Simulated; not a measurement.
A plane-wave DFT run (scalar-relativistic PAW potentials unless the input names others): input and command.

```yaml
crystal:
  lattice:
    - [-2.5539396017, 0.0, 0.0]
    - [1.2769698009, -2.2117765748, 0.0]
    - [-2.5540672987, 1.4745914424, 12.680565]
  atoms:
    - { symbol: B, position: [0.1806314764, 0.8193685236, 0.2290413333] }
    - { symbol: B, position: [-0.0416018569, 1.0416018569, 0.5623746667] }
    - { symbol: B, position: [-0.2638351903, 1.2638351903, 0.895708] }
    - { symbol: B, position: [0.6250814764, 0.3749185236, 0.0623746667] }
    - { symbol: B, position: [0.4028481431, 0.5971518569, 0.395708] }
    - { symbol: B, position: [0.1806148097, 0.8193851903, 0.7290413333] }
    - { symbol: "N", position: [0.2638463036, 0.7361536964, 0.1042253333] }
    - { symbol: "N", position: [0.0416129703, 0.9583870297, 0.4375586667] }
    - { symbol: "N", position: [-0.1806203631, 1.1806203631, 0.770892] }
    - { symbol: "N", position: [0.0415963036, 0.9584036964, 0.9375586667] }
    - { symbol: "N", position: [0.4860629703, 0.5139370297, 0.270892] }
    - { symbol: "N", position: [0.2638296369, 0.7361703631, 0.6042253333] }
basis:
  ecutwfc: 420
kpoints:
  mp_grid: { grid: [10, 10, 2] }
hamiltonian:
  xc: pbe
scf:
  occupations: { method: gaussian, width: 0.05 }
  conv_thr: 400
  max_iter: 50
output:
  forces: true
  eigenvalues: true
  stress: true
```

```bash
dft run input.yaml --threads 2 --pin off --max-ram 5120MiB --backend cpu --events-out ev --progress --plain --runs-dir out
```

What is wrong with this input?

The program refuses it, because of a keyword of another program (scf.conv_thr: not typed → 400). Without that key it is accepted.

Abridged log:
```
Error: YAML parse error: error: line 27 column 3: unknown field `conv_thr`, expected one of max_iter, algorithm, n_extra_bands, self_checks, convergence, lower_state_search, omitted_lower_state_checks, lower_solution_reach, mixing, occupations, eigensolver, initial_density, exx
  --> <input>:27:3
   |
25 | scf:
26 |   occupations: { method: gaussian, width: 0.05 }
27 |   conv_thr: 400
   |   ^ unknown field `conv_thr`, expected one of max_iter, algorithm, n_extra_bands, self_checks, convergence, lower_state_search, omitted_lower_state_checks, lower_solution_reach, mixing, occupations, eigensolver, initial_density, exx
28 |   max_iter: 50
29 | output:
   |
```